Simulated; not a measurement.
This Nb4C3 structure is the end of a relaxation. The cell was found from a structure generator's guess, not taken from experiment.

The calculation used an electronic-structure code, DFT PBE, scalar-relativistic, plane waves, PAW. Cutoff 420 eV, Γ-centred mesh, Gaussian smearing, no spin polarisation.

```
Nb C
1.0
     6.01943    0.00000    0.00000
     0.00000    6.01943    0.00000
     0.00000    0.00000    3.77962
Nb C
4 3
Direct
  0.30589 0.00000 0.50000
  0.69411 0.00000 0.50000
  0.00000 0.30589 0.50000
  0.00000 0.69411 0.50000
  0.50000 0.50000 0.83458
  0.50000 0.50000 0.16542
  0.50000 0.50000 0.50000
```

Energies over the elements count from the elements' standard structures at the same level, with no fitted energy shifts.

Question: What space group does it have?

Answer: P4/mmm (No. 123). Conventional cell: a = 6.019 Å, c = 3.780 Å. Nb is surrounded by 1 Nb at 2.34 Å and 2 Nb at 2.60 Å; around C on a site of symmetry 4mm lie 2 C at 1.25–1.26 Å; around C on a site of symmetry 4/mmm lie 2 C at 1.26 Å.

Question: What is its formation energy per atom?

Answer: +2.00 eV/atom. The separate elements lie lower, so it is unstable against them.

Question: Is it a metal?

Answer: Yes, bands cross the Fermi level on the 6×6×10 mesh.

The last run used a 6×6×10 mesh (in the run's order of axes) for its 7-atom cell and Gaussian smearing of 0.10 eV. The reference form of C is held partly by dispersion forces, which this level lacks. Symmetry constrained the relaxation, so the result can be a saddle point. Another cell of Nb4C3 relaxed alike, in R-3m (a Materials Project cell), lies 2.55 eV/atom lower, so this cell isn't the stable form at this level.

Wall-clock times with 7 atoms in the input, where recorded: PBE single point (2 runs), 4.2 to 22 s each; PBE cell relaxation (3 runs), 60 s to 2.9 min each. They ran on one thread of AMD EPYC 7R43 (Zen 3). Launch command: `dft run input.yaml --threads 1 --pin off --max-ram 2560MiB --backend cpu --events-out ev --progress --plain --runs-dir out`. The times give a sense of scale, and aren't a controlled comparison. The hosts were shared, and the program was a development build.
